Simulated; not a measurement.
CoO: equation of state with LDA

The system is CoO.

```xyz
4
Lattice="3.1976 0.0000 0.0000 -1.5988 2.7692 0.0000 0.0000 0.0000 5.2287" Properties=species:S:1:pos:R:3 pbc="T T T"
Co    0.0000    1.8462    2.6319
Co    0.0000    0.0000    0.0182
O     0.0000    1.8462    4.5571
O     0.0000    0.0000    1.9430
```

Measurements of this composition are mostly on another form, of space group No. 225.

```
Program             : unnamed code
Task                : equation of state
Functional          : LDA
Potentials or basis : built-in PAW
Cutoff              : 420 eV
Density cutoff      : 1680 eV
k mesh              : 10 × 10 × 5
Occupations         : fermi-dirac, width 0.05 eV
Spin                : collinear spin, ferromagnetic start
Starting moments    : [2.0, 2.0, 0.0, 0.0] μB
```

* Equilibrium volume: 9.99 Å³/atom (rough: see the caveat)
* Bulk modulus at fixed shape and positions: 161 GPa (rough)

Energy against volume, from the lowest point:
```tsv
volume (Å³/atom)	energy (meV/atom)
10.881	0.00
11.112	18.67
11.344	40.47
11.575	65.18
11.807	92.51
12.038	122.19
12.270	153.87
```

All runs of the series together: 2.4 min on 2 threads of Arm Neoverse V2, on a shared host.

Caveat: the minimum lies near or beyond the end of the volumes run; the cell was scaled at fixed shape and fractional positions, which overstates the stiffness of a crystal with free parameters, most of all of layers and chains.
